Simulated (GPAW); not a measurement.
# TaF3 (Pm-3m) in GPAW: single point with PBE

Aim: the single point of TaF3 with PBE.

All numbers are computed with GPAW 26.7.0; they aren't measurements. Logs are shortened: lines on timing, memory, paths and dates and some standing lists are left out, and cuts for length are marked. The log counts tension as positive stress, the text compression.

**1. The crystal as given**

It takes space group Pm-3m (No. 221, cubic). Conventional cell: a = 3.901 Å, b = 3.901 Å, c = 3.901 Å, α = 90.00°, β = 90.00°, γ = 90.00°. Around Ta (site symmetry m-3m) lie 6 F at 1.95 Å. F (site symmetry 4/mmm) is surrounded by 2 Ta at 1.95 Å.

**2. Single point, PBE**

Contents of run.py:

```python
from ase.dft.bandgap import bandgap
from ase.io import read, write
from ase.units import GPa
from gpaw import GPAW, PW

atoms = read('POSCAR')

calc = GPAW(mode=PW(600),
            xc='PBE',
            kpts={'size': (6, 6, 6), 'gamma': True},
            occupations={'name': 'fermi-dirac', 'width': 0.05},
            nbands=31,
            maxiter=120,
            txt='gpaw.txt')
atoms.calc = calc
energy = atoms.get_potential_energy()
forces = atoms.get_forces()
stress = atoms.get_stress()
calc.write('gs.gpw')
write('result.traj', atoms)
print(f'Energy: {energy:.6f} eV')
print('Forces (eV/A):')
print(forces.round(4))
print('Stress (GPa):', (stress / GPa).round(3))
print('Fermi level:', round(calc.get_fermi_level(), 4), 'eV')
print(f'Gap: {bandgap(calc)[0]:.4f} eV, direct: {bandgap(calc, direct=True)[0]:.4f} eV')
```

Contents of POSCAR:

```
TaF3
1.0
    3.9012000000      0.0000000000      0.0000000000
    0.0000000000      3.9012000000      0.0000000000
    0.0000000000      0.0000000000      3.9012000000
Ta F
1 3
Direct
    0.0000000000      0.0000000000      0.0000000000
    0.0000000000      0.0000000000      0.5000000000
    0.0000000000      0.5000000000      0.0000000000
    0.5000000000      0.0000000000      0.0000000000
```

Potentials or basis: GPAW PAW data sets (gpaw-data 1.2.1), pw.

On the command line:

```console
$ OMP_NUM_THREADS=1 python run.py
```

gpaw.txt:

```text
__  _  _
 | _ |_)|_||  |
 |__||  | ||/\| - 26.7.0

Input parameters:
  mode=PW(ecut=600.0),
  kpts=MonkhorstPack(size=(6, 6, 6), gamma=True),
  maxiter=120,
  nbands=31,
  occupations=Occupations(name='fermi-dirac', width=0.05),
  xc=XC(name='PBE')

Diagonalizing LCAO Hamiltonian
Converting LCAO to pw mode
   .---------.
  /|         |
 * |         |
 | |         |
 | |         |
 F .---------.
 |F         /
 Ta---F----*

Atoms  # Å, Bohr magnetons
|   | symbol |        x |        y |        z |    initial magnetic moments |
|---|--------|----------|----------|----------|-----------------------------|
| 0 |     Ta | 0.000000 | 0.000000 | 0.000000 | ( 0.0000,  0.0000,  0.0000) |
| 1 |      F | 0.000000 | 0.000000 | 1.950600 | ( 0.0000,  0.0000,  0.0000) |
| 2 |      F | 0.000000 | 1.950600 | 0.000000 | ( 0.0000,  0.0000,  0.0000) |
| 3 |      F | 1.950600 | 0.000000 | 0.000000 | ( 0.0000,  0.0000,  0.0000) |

Unit cell  # Å
| periodic |        x |        y |        z |  lengths |    angles |
|----------|----------|----------|----------|----------|-----------|
|      yes | 3.901200 | 0.000000 | 0.000000 | 3.901200 | 90.000000 |
|      yes | 0.000000 | 3.901200 | 0.000000 | 3.901200 | 90.000000 |
|      yes | 0.000000 | 0.000000 | 3.901200 | 3.901200 | 90.000000 |

Number of symmetries: 48
Symmetry operations  # r_c * U_cc + t_c -> r_c
|    | kind |            matrix            |
|----|------|------------------------------|
|  0 |  E   |  1, 0, 0,  0, 1, 0,  0, 0, 1 |
|  1 |  σ   |  1, 0, 0,  0, 1, 0,  0, 0,-1 |
|  2 |  σ   |  1, 0, 0,  0, 0, 1,  0, 1, 0 |
|  3 |  C4  |  1, 0, 0,  0, 0, 1,  0,-1, 0 |
|  4 |  C4  |  1, 0, 0,  0, 0,-1,  0, 1, 0 |
|  5 |  σ   |  1, 0, 0,  0, 0,-1,  0,-1, 0 |
|  6 |  σ   |  1, 0, 0,  0,-1, 0,  0, 0, 1 |
|  7 |  C2  |  1, 0, 0,  0,-1, 0,  0, 0,-1 |
|  8 |  σ   |  0, 1, 0,  1, 0, 0,  0, 0, 1 |
|  9 |  C2  |  0, 1, 0,  1, 0, 0,  0, 0,-1 |
| 10 |  C3  |  0, 1, 0,  0, 0, 1,  1, 0, 0 |
| 11 |  S6  |  0, 1, 0,  0, 0, 1, -1, 0, 0 |
| 12 |  S6  |  0, 1, 0,  0, 0,-1,  1, 0, 0 |
| 13 |  C3  |  0, 1, 0,  0, 0,-1, -1, 0, 0 |
| 14 |  C4  |  0, 1, 0, -1, 0, 0,  0, 0, 1 |
| 15 |  S4  |  0, 1, 0, -1, 0, 0,  0, 0,-1 |
| 16 |  C3  |  0, 0, 1,  1, 0, 0,  0, 1, 0 |
| 17 |  S6  |  0, 0, 1,  1, 0, 0,  0,-1, 0 |
| 18 |  σ   |  0, 0, 1,  0, 1, 0,  1, 0, 0 |
| 19 |  C4  |  0, 0, 1,  0, 1, 0, -1, 0, 0 |
| 20 |  C2  |  0, 0, 1,  0,-1, 0,  1, 0, 0 |
| 21 |  S4  |  0, 0, 1,  0,-1, 0, -1, 0, 0 |
| 22 |  S6  |  0, 0, 1, -1, 0, 0,  0, 1, 0 |
| 23 |  C3  |  0, 0, 1, -1, 0, 0,  0,-1, 0 |
| 24 |  S6  |  0, 0,-1,  1, 0, 0,  0, 1, 0 |
| 25 |  C3  |  0, 0,-1,  1, 0, 0,  0,-1, 0 |
| 26 |  C4  |  0, 0,-1,  0, 1, 0,  1, 0, 0 |
| 27 |  σ   |  0, 0,-1,  0, 1, 0, -1, 0, 0 |
| 28 |  S4  |  0, 0,-1,  0,-1, 0,  1, 0, 0 |
| 29 |  C2  |  0, 0,-1,  0,-1, 0, -1, 0, 0 |
| 30 |  C3  |  0, 0,-1, -1, 0, 0,  0, 1, 0 |
| 31 |  S6  |  0, 0,-1, -1, 0, 0,  0,-1, 0 |
| 32 |  C4  |  0,-1, 0,  1, 0, 0,  0, 0, 1 |
| 33 |  S4  |  0,-1, 0,  1, 0, 0,  0, 0,-1 |
| 34 |  S6  |  0,-1, 0,  0, 0, 1,  1, 0, 0 |
| 35 |  C3  |  0,-1, 0,  0, 0, 1, -1, 0, 0 |
| 36 |  C3  |  0,-1, 0,  0, 0,-1,  1, 0, 0 |
| 37 |  S6  |  0,-1, 0,  0, 0,-1, -1, 0, 0 |
| 38 |  σ   |  0,-1, 0, -1, 0, 0,  0, 0, 1 |
| 39 |  C2  |  0,-1, 0, -1, 0, 0,  0, 0,-1 |
| 40 |  σ   | -1, 0, 0,  0, 1, 0,  0, 0, 1 |
| 41 |  C2  | -1, 0, 0,  0, 1, 0,  0, 0,-1 |
| 42 |  C2  | -1, 0, 0,  0, 0, 1,  0, 1, 0 |
| 43 |  S4  | -1, 0, 0,  0, 0, 1,  0,-1, 0 |
| 44 |  S4  | -1, 0, 0,  0, 0,-1,  0, 1, 0 |
| 45 |  C2  | -1, 0, 0,  0, 0,-1,  0,-1, 0 |
[... 69 lines left out ...]
    |   6p |  0.000 |      -1.396 |    1.349 |
    |   5d |  3.000 |      -3.603 |    1.307 |
    |    d |        |      23.609 |    1.307 |

    Using partial waves for Ta as LCAO basis

  F:
    name:    Fluorine
    Z:       9.0
    valence: 7
    core:    2
    charge:  0.0  # [|e|]
    compensation charges:
      type: gauss
      rc: 0.20  # [Å]
      lmax: 2
    cutoffs:
      filter: 1.14  # [Å]
      core: 0.74  # [Å]
    projectors
    | kind |    occ | energy [eV] | rcut [Å] |
    |------|--------|-------------|----------|
    |   2s |  2.000 |     -29.898 |    0.635 |
    |   2p |  5.000 |     -11.110 |    0.635 |
    |    s |        |      -2.687 |    0.635 |
    |    p |        |      16.102 |    0.635 |
    |    d |        |       0.000 |    0.635 |

    Using partial waves for F as LCAO basis

Reference energy: -432314.683757  # eV

eigensolver:
  PPCG
  Converge bands: occupied
  niter=2

density mixing:
  MSR1-Mixer
  Pratt-step length: 0.05
  Maximum mixing coefficient: 0.75
  Old densities: 10
  SVD Regularization: 0.005
  Good broyden scale: 1.0
  Trust region scale: 1.0
  Backstep threshold: 4.0
  History deletion threshold: 6.0
  Fourier metric: weight=20.0, sigma=0.015

occupation numbers:
  Fermi-Dirac:
    width: 0.0500  # eV

poisson solver:
  ecut: 4800.0  # eV

xc functional:
  name: PBE with 2 nearest neighbor stencil

convergence criteria:
- Maximum [total energy] change in last 3 cyles: 0.0005 eV / valence electron
- Maximum integral of absolute [dens]ity change: 0.0001 electrons / valence electron
- Maximum integral of absolute [eigenst]ate change: 4e-08 eV^2 / valence electron
maximum number of iterations: 120

SCF iterations
|iter     | |      energy | eigst |  dens |
|---------|-|-------------|-------|-------|
|iter:   1| |  -25.146273 | -0.04 |       |
|iter:   2| |  -24.820969 | -2.19 | -1.14 |
|iter:   3| |  -23.899323 | -0.95 | -1.19 |
|iter:   4| |  -23.906364 | -3.29 | -1.72 |
|iter:   5| |  -23.910623c| -3.70 | -2.04 |
|iter:   6| |  -23.911090c| -4.80 | -2.63 |
|iter:   7| |  -23.911104c| -6.26 | -3.49 |
|iter:   8| |  -23.911105c| -7.59c| -4.18c|

Converged in 8 steps
Energy contributions relative to reference atoms: (reference = -432314.683757)

Energy contributions:
  Kinetic:          69.489712
  Coulomb:         -65.112655
  Zero:              0.475264
  External:          0.000000
  Xc:              -28.751881
  Entropy:          -0.023091
  Spinorbit:         0.000000
  ----------------------------
  Free energy:     -23.922650
  Extrapolated:    -23.911105

dipole moment: (-37.090407, -37.090407, -37.090407)  # |e|*Ang

Fermi level: 7.466
Eigenvalues  # (at kpt = [0.000, 0.000, 0.000])
| band index |      eig [eV] | occ [0-2] |
|------------|---------------|-----------|
|          0 |       -62.600 |     2.000 |
|        ... |               |           |
|         12 |        -1.813 |     2.000 |
|         13 |        -1.767 |     2.000 |
|         14 |        -1.767 |     2.000 |
|         15 |        -1.767 |     2.000 |
|         16 |         6.184 |     2.000 |
|         17 |         6.184 |     2.000 |
[... 8 lines left out ...]
|         26 |        16.870 |     0.000 |
|         27 |        16.870 |     0.000 |
|        ... |               |           |
|         30 |        24.166 |     0.000 |

No gap
No difference between direct/indirect transitions

Forces  # eV/Ang
|       x |       y |        z |
|---------|---------|----------|
| 0.00000 | 0.00000 |  0.00000 |  # Ta   0
| 0.00000 | 0.00000 |  0.00000 |  # F    1
| 0.00000 | 0.00000 | -0.00000 |  # F    2
| 0.00000 | 0.00000 |  0.00000 |  # F    3

Stress tensor  # eV/Ang^3
|         x |         y |         z |
|-----------|-----------|-----------|
| -0.161758 | -0.000000 |  0.000000 |
| -0.000000 | -0.161758 |  0.000000 |
|  0.000000 |  0.000000 | -0.161758 |

# Writing to gs.gpw (mode='')
```

Wall time 23 s (1 thread of Arm Neoverse V1, shared host); peak memory 0.17 GiB.

What came out:

```
Free energy            : -23.9227 eV
Pressure               : 25.9 GPa
Band gap on the k mesh : none (metal or under the smearing width)
```

Levels at points of the mesh, in eV from the Fermi level:
```
           k point  band 14  band 15  band 16  band 17  band 18  band 19  band 20  band 21
(0.00, 0.00, 0.00)    -9.23    -9.23    -9.23    -1.28    -1.28    -1.28    -0.51     2.59
(0.50, 0.00, 0.00)    -9.42    -9.24    -9.24    -1.19     0.33     0.33     2.24     2.37
(0.50, 0.50, 0.00)    -9.66    -9.66    -8.61     0.43     0.43     1.46     3.29     4.84
(0.50, 0.50, 0.50)    -8.60    -8.60    -8.60     1.73     1.73     1.73     3.64     7.45
```

Caveat: the cutoff is short for stress and forces, so pressures can be off by a GPa or more; so large a pressure means that the cell lies far from this level's equilibrium, or that cutoff or potentials fall short. Spin-orbit coupling is left out, which matters for the levels of Ta.
